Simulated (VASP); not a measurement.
Runs of VASP 6.6.1 on H4CN2O. It takes space group P-42_1m (No. 113, tetragonal). The conventional cell has a = 5.578 Å, b = 5.578 Å, c = 4.686 Å, α = 90.00°, β = 90.00°, γ = 90.00°. H (site symmetry m) is surrounded by 1 N at 1.00 Å. Around H (site symmetry m) lie 1 N at 1.00 Å. Around C (site symmetry 2mm) lie 1 O at 1.26 Å and 2 N at 1.34 Å. N (site symmetry m) has 2 H at 1.00 Å as nearest neighbours. Around O (site symmetry 2mm) lie 1 C at 1.26 Å. 

| task | level | cell | smearing | gap on the mesh (eV) | pressure (GPa) | largest force (eV/Å) |
| --- | --- | --- | --- | --- | --- | --- |
| electric field gradients | PBE | as given | methfessel-paxton 0.05 eV | 5.19 | 5.1 | 1.16 |
| electric field gradients | r2SCAN | as given | fermi-dirac 0.02 eV | 5.55 | -2.0 | 0.30 |
| single point | PBE | ions relaxed at fixed cell | fermi-dirac 0.02 eV | 5.12 | (a) | 0.30 |
| electric field gradients | PBE | as given | fermi-dirac 0.02 eV | 5.19 | 5.1 | 1.16 |

Alike in all rows: potentials or basis VASP PAW PBE potentials, release 64 (H, C, N, O); no spin polarisation; k mesh 4 × 4 × 5; cutoff (eV) 520.

Task: Estimate the missing entries.

Result: (a) 1.0.

Caveats: an odd mesh through Γ misses points on the zone boundary, where band edges often lie; the standard files for N, O and F lose accuracy on very short bonds (some runs); forces of over 1 eV/Å show positions far from the minimum, so gaps and moduli don't describe the material at rest (some runs); the PAW data sets were made with another functional, which shifts forces and pressure a little (some runs).

Timing: 4 timed runs behind this (inputs of 16 atoms) took 2.1 to 7.9 min of wall time each, on one MPI rank of AMD EPYC 7R13 (Zen 3). Among them: PBE single point, 2.1 min. Launch command: `mpirun -np 1 vasp_std > vasp.out`. The hosts were shared with other jobs, which can slow a run.
